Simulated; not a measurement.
**Rb3AuO (Pm-3m)**

Theory: DFT r2SCAN, scalar-relativistic, plane waves, PAW.

Plane waves to 500 eV, a k mesh through Γ of 8×8×8 on the computed 5-atom cell and Gaussian smearing (0.01 eV); no spin polarisation.

The structure is relaxed at this level of theory with its symmetry kept. Whether it is the stable form of this composition wasn't checked.

```yaml
crystal:
  lattice:
    - [5.50657, 0.00000, 0.00000]
    - [0.00000, 5.50657, 0.00000]
    - [0.00000, 0.00000, 5.50657]
  atoms:
    - { symbol: Rb, position: [0.50000, 0.50000, 0.00000] }
    - { symbol: Rb, position: [0.00000, 0.50000, 0.50000] }
    - { symbol: Rb, position: [0.50000, 0.00000, 0.50000] }
    - { symbol: Au, position: [0.00000, 0.00000, 0.00000] }
    - { symbol: O, position: [0.50000, 0.50000, 0.50000] }
```

```json
{
  "Space group": "Pm-3m (No. 221)",
  "Volume per atom": "33.39 Å³",
  "Formation energy from the elements' standard states (uncorrected)": "-0.751 eV/atom",
  "Generalised Kohn–Sham band gap": "0.29 eV, indirect from Γ to X",
  "Löwdin character of the top 1 eV of the valence band": "O 2p 89 %, unprojected 4 %",
  "Electron masses at the edge by Cartesian direction of the standard setting (m_e; degenerate bands sorted by energy; no spin-orbit coupling)": "x: 0.43; y: 0.43; z: 0.26",
  "Hole masses at the edge by Cartesian direction of the standard setting (m_e; degenerate bands sorted by energy; no spin-orbit coupling)": "x: 5.8, 5.8, 0.56; y: 5.8, 5.8, 0.56; z: 5.8, 5.8, 0.56",
  "Bulk modulus": "18.4 GPa",
  "Its pressure derivative": "4.6",
  "Bader charges (e)": "Rb (3 in the cell) 0.78, Au (1 in the cell) -0.83, O (1 in the cell) -1.49"
}
```

Spin-orbit coupling is left out, which matters for the bands of heavy elements.

Cost: 8 runs of about 6.8 core-minutes in all, on Arm Neoverse V2 (shared hosts).